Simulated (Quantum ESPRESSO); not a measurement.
LaN: equation of state with LDA

LaN:

```xyz
4
Lattice="4.4585 0.0000 0.0000 0.0000 4.4585 0.0000 0.0000 0.0000 3.7561" Properties=species:S:1:pos:R:3 pbc="T T T"
La    0.0000    2.2292    2.7739
La    2.2292    0.0000    0.9822
N     0.0000    0.0000    0.0000
N     2.2292    2.2292    0.0000
```

The cell comes from a database or a generator and needn't be the stable form of this composition.

```
Program                     : Quantum ESPRESSO 7.5
Task                        : equation of state
Functional                  : LDA
Potentials or basis         : GBRV 1.5 LDA
Cutoff                      : 612 eV
Density cutoff              : 4898 eV
k mesh                      : 6 × 6 × 7
Occupations                 : fermi-dirac, width 0.05 eV
Spin                        : no spin polarisation
Form of the LDA correlation : PZ81
Mixing beta                 : 0.5
Most SCF iterations         : 120
SCF threshold               : 8e-10 Ry
```

| Item | Value |
| --- | --- |
| Equilibrium volume | 17.66 Å³/atom |
| Bulk modulus at fixed shape and positions | 125 GPa |
| Pressure derivative of the bulk modulus | 4.1 |

Energy against volume, from the lowest point:
| volume (Å³/atom) | energy (meV/atom) |
| --- | --- |
| 17.546 | 0.00 |
| 17.919 | 1.19 |
| 18.293 | 8.12 |
| 18.666 | 20.19 |
| 19.039 | 36.92 |
| 19.413 | 57.81 |
| 19.786 | 82.45 |

All runs of the series together: 8.7 min on 2 threads of AMD EPYC 7R43 64-Core Processor (Zen 3), with other jobs on the host.

Caveat: the cell was scaled at fixed shape and fractional positions, which overstates the stiffness of a crystal with free parameters, most of all of layers and chains. The run has no spin-orbit coupling, so splittings on La are missing.
